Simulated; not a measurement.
The system is CaSb2.

```
CELL_PARAMETERS angstrom
4.69673 0.00000 0.00000
0.00000 4.27080 0.00000
-2.02930 0.00000 8.76930
ATOMIC_POSITIONS crystal
Sb 0.95001 0.75000 0.38303
Sb 0.04999 0.25000 0.61697
Sb 0.19961 0.75000 0.98053
Sb 0.80039 0.25000 0.01947
Ca 0.59071 0.75000 0.71222
Ca 0.40929 0.25000 0.28778
```

The cell is a database's computed one.

Base run:

* Program: an electronic-structure code
* Functional: PBEsol
* Potentials or basis: built-in PAW
* Cutoff: 420 eV (not typed: the program's choice for these potentials)
* k mesh: 6 × 6 × 3
* Occupations: fermi-dirac, width 0.05 eV
* Spin: no spin polarisation

Its results: pressure -2.0 GPa; largest force 0.270 eV/Å.

Question: The run is repeated on the same cell with these changes: functional from PBEsol to PBE; occupations from fermi-dirac, width 0.05 eV to gaussian, width 0.011 eV. What comes out?

Answer: Pressure 0.2 GPa; largest force 0.376 eV/Å.

Caveats: the PAW data sets come from PBE, with cores solved anew for the run's functional, which leaves a small shift of forces and pressure (some runs).

Wall time of the runs with 6 atoms in the input: PBE single point, 4.6 s; PBEsol band structure, 13 s. They ran on 2 threads of Intel Xeon 6975P-C (Granite Rapids). This isn't a like-for-like benchmark. The hosts were shared with other jobs. The program was a development build.
